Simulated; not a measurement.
# P: the effect of functional

Slab: P, a slab with vacuum.

```xyz
4
Lattice="3.3055 0.0000 0.0000 0.0000 35.0879 0.0000 0.0000 0.0000 4.6628" Properties=species:S:1:pos:R:3 pbc="T T T"
P     1.6527   34.0444    4.2331
P     1.6527    1.0435    0.4297
P     0.0000    1.0435    1.9017
P     0.0000   34.0444    2.7611
```

The slab is cut from a database's or a generator's crystal, which needn't be the stable form of the element.

The cell isn't the ideal one: volume scaled by 1.02.

Alike in all runs:

```yaml
Program: an electronic-structure code
Task: single point
Potentials_or_basis: all-electron LAPW, scalar-relativistic
Basis_error_allowed: 0.002 eV/atom
k_mesh: 8 × 1 × 6
Occupations: fermi-dirac, width 0.05 eV
Spin: no spin polarisation
```

| functional | cutoff | gap on the mesh (eV) | largest force (eV/Å) |
| --- | --- | --- | --- |
| LDA | 220 eV (chosen from the basis error) | 0.86 | 0.17 |
| PBEsol | 219 eV (chosen from the basis error) | 0.90 | 0.17 |
| r2SCAN | 219 eV (chosen from the basis error) | ? | ? |

Problem. What does the run with functional r2SCAN give?

Solution. gap on the mesh 1.12 eV; largest force 0.07 eV/Å.

A k mesh can miss the band edges.

Runs at the PBE level aren't shown here.

Wall-clock times with 4 atoms in the input: LDA single point, 23 s on 2 threads of Arm Neoverse V2; r2SCAN single point, 26 s on 2 threads of Arm Neoverse V2; PBEsol single point, 28 s on 2 threads of Arm Neoverse V1. This isn't a like-for-like benchmark. The hosts were shared with other jobs. The program was a development build.
